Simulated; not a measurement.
YHSe: what symmetry allows forces and stress to be

```xyz
3
Lattice="3.6951 0.0000 0.0000 -1.8475 3.3113 0.0544 0.0000 0.0641 3.7940" Properties=species:S:1:pos:R:3 pbc="T T T"
Y     0.0000    0.0019    0.0339
H     0.0000    2.1863    0.0225
Se    1.8475    1.1552    1.8950
```

Method: DFT PBE, scalar-relativistic, plane waves, PAW.

Cutoff 420 eV; k points 9×9×8 on the computed 3-atom cell (Γ-centred); Gaussian smearing, width 0.02 eV; no spin polarisation.

This distorted cell has space group Cm, with 2 operations.

**Question.** Without a calculation: in which directions can each atom feel a force?

**Answer.** A force must be left unchanged by every operation that keeps its atom in place, so it lies in the space that those operations leave fixed. Atoms that the group maps onto each other feel forces of one size.
```
atom site symmetry operations at the site equivalent to atom allowed force (Cartesian)
  Y1              m                       2                   1  in the plane normal to (1.00, 0.00, 0.00)
  H2              m                       2                   2  in the plane normal to (1.00, 0.00, 0.00)
 Se3              m                       2                   3  in the plane normal to (1.00, 0.00, 0.00)
```

That leaves 6 independent force components of 9, tied by 2 conditions that the forces sum to zero, so 4 remain. A relaxation in this cell that keeps the symmetry moves the atoms in these directions alone.

**Question.** And the stress tensor?

**Answer.** It must be invariant under the point group, which leaves 4 independent components: xz, xy vanish.

**Question.** Do the computed values obey this?

**Answer.** Yes. Forces (eV/Å):
```
Y1   0.000  0.062 -0.428
H2   0.000  0.065  0.015
Se3  0.000 -0.127  0.413
```

Stress (GPa, compression positive, xx yy zz yz xz xy): 9.27 5.13 8.70 -2.65 0.00 0.00. The program imposes the same operations on density, forces and stress, so this confirms the analysis and is no independent test of the calculation.

The PBE single point behind this (3 atoms in its input) took 13 s of wall time on one thread (processor not recorded). The program was a development build.
